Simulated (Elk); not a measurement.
## Doping ZrS$_{2}$ through the nuclear charge of Zr

Fractional nuclear charges stand for the mean of neighbouring elements (the virtual-crystal approximation); no such atom exists.

The cell is held:

```
cell (Å)
  3.6914 0.0000 0.0000
  -1.8457 3.1968 0.0000
  0.0000 0.0000 6.0411
atom  nuclear charge  fractional position
  1  40.00  0.0000 0.0000 0.0000
  2  16.00  0.6667 0.3333 0.7621
  3  16.00  0.3333 0.6667 0.2379
```

The cell is Materials Project entry mp-1186, used as a structure alone.

Computed with Elk 11.2.3 (with local patches); functional LDA, scalar-relativistic. Settings: a Γ-centred 10×10×5 k mesh, Fermi–Dirac smearing of 0.054 eV, R·Kmax = 7.5, lmax = 8, sphere radii Zr 2.49, S 2.11 bohr, no spin polarisation. Methods: all-electron APW+lo with Dirac cores.

Elk's basis wasn't converged run by run; on seven test crystals its gaps without spin–orbit coupling lay within 0.04 eV of a second all-electron code.

Atom 1 changes charge, and the electrons follow. A fractional atom takes the basis of the next heavier element. The S 2p3/2 level counts as depth below the Fermi level (valence top where gapped). N(EF) comes from the interpolated density of states, gaps from the mesh and a band path.

```json
{"charges": "39.70 (Y–Zr)", "gap (eV)": "0.00", "N(EF), interpolated DOS (states/eV/atom)": "?", "sphere electrons − Z, atom 1": "-2.343", "interstitial electrons": "5.803", "S 2p3/2 (eV)": "148.36"}
{"charges": "39.95 (Y–Zr)", "gap (eV)": "0.00", "N(EF), interpolated DOS (states/eV/atom)": "0.13", "sphere electrons − Z, atom 1": "-2.386", "interstitial electrons": "5.844", "S 2p3/2 (eV)": "148.63"}
{"charges": "40.00 (Zr)", "gap (eV)": "0.91", "N(EF), interpolated DOS (states/eV/atom)": "0", "sphere electrons − Z, atom 1": "?", "interstitial electrons": "5.851", "S 2p3/2 (eV)": "148.69"}
{"charges": "host + -0.05 e on a uniform background", "gap (eV)": "0.00", "N(EF), interpolated DOS (states/eV/atom)": "0.13", "sphere electrons − Z, atom 1": "-2.399", "interstitial electrons": "5.826", "S 2p3/2 (eV)": "148.66"}
```

**Question.** Fill in "sphere electrons − Z, atom 1" for the row "40.00 (Zr)".

**Answer.** -2.393.

**Question.** Give the missing entry: row "39.70 (Y–Zr)", column "N(EF), interpolated DOS (states/eV/atom)".

**Answer.** 0.41.

Run times: 4 timed runs behind this (inputs of 3 atoms) needed 40 to 44 s of wall time each, on one thread of Arm Neoverse V2. Launch command: `OMP_NUM_THREADS=1 elk`. The machines were shared, so the times are rough.
